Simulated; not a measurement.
Crystal: NaMgF3.

```xyz
5
Lattice="3.9508 0.0000 0.0000 0.0000 3.9508 0.0000 0.0000 0.0000 3.9508" Properties=species:S:1:pos:R:3 pbc="T T T"
Mg    1.9754    1.9754    1.9754
Na    0.0000    0.0000    0.0000
F     0.0000    1.9754    1.9754
F     1.9754    0.0000    1.9754
F     1.9754    1.9754    0.0000
```

The cell comes from a database or a generator and needn't be the stable form of this composition.

| Quantity | Value |
| --- | --- |
| Program | unnamed code |
| Task | relaxation of cell and atoms |
| Functional | PBEsol |
| Dispersion | D3(BJ)-ATM |
| Potentials or basis | built-in PAW |
| Cutoff | 420 eV (not typed: the program's choice for these potentials) |
| k mesh | 7 × 7 × 7 |
| Occupations | fermi-dirac, width 0.05 eV |
| Spin | no spin polarisation |

At the start: volume 12.33 Å³/atom.

Problem. Where does the relaxation end?

Solution. It ends after 7 steps and the volume is 11.69 Å³/atom (-5.2 %); space group Pm-3m (No. 221, to 0.05 Å).

Step by step:
| step | energy change (eV) | largest force (eV/Å) | volume (Å³) |
| --- | --- | --- | --- |
| 1 | 0.0000 | 0.0000 | 61.67 |
| 2 | -0.0279 | 0.0000 | 60.42 |
| 3 | -0.0474 | 0.0000 | 58.59 |
| 4 | -0.0470 | 0.0000 | 58.69 |
| 5 | -0.0389 | 0.0000 | 58.69 |
| 6 | -0.0400 | 0.0000 | 58.46 |
| 7 | -0.0393 | 0.0000 | 58.46 |

Final structure:
```
Mg Na F
1.0
     3.88117    0.00000    0.00000
     0.00000    3.88117    0.00000
     0.00000    0.00000    3.88117
Mg Na F
1 1 3
Direct
  0.50000 0.50000 0.50000
  0.00000 0.00000 0.00000
  0.00000 0.50000 0.50000
  0.50000 0.00000 0.50000
  0.50000 0.50000 0.00000
```

Caveat: the plane-wave basis is chosen anew once the cell has moved, so the energies of steps on either side of that aren't comparable; the pressure holds a Pulay correction of +0.6 GPa for the finite cutoff; the PAW data sets come from PBE, with cores solved anew for the run's functional, which leaves a small shift of forces and pressure.

The run behind this (5 atoms in its input) needed 5.1 s (wall time) on 2 threads of Intel Xeon 6975P-C (Granite Rapids), with a peak memory of 0.41 GiB. Command: `dft run input.yaml --threads 2 --pin off --max-ram 5632MiB --backend cpu --events-out ev --progress --plain --runs-dir out`. The host was shared, and the program was a development build.
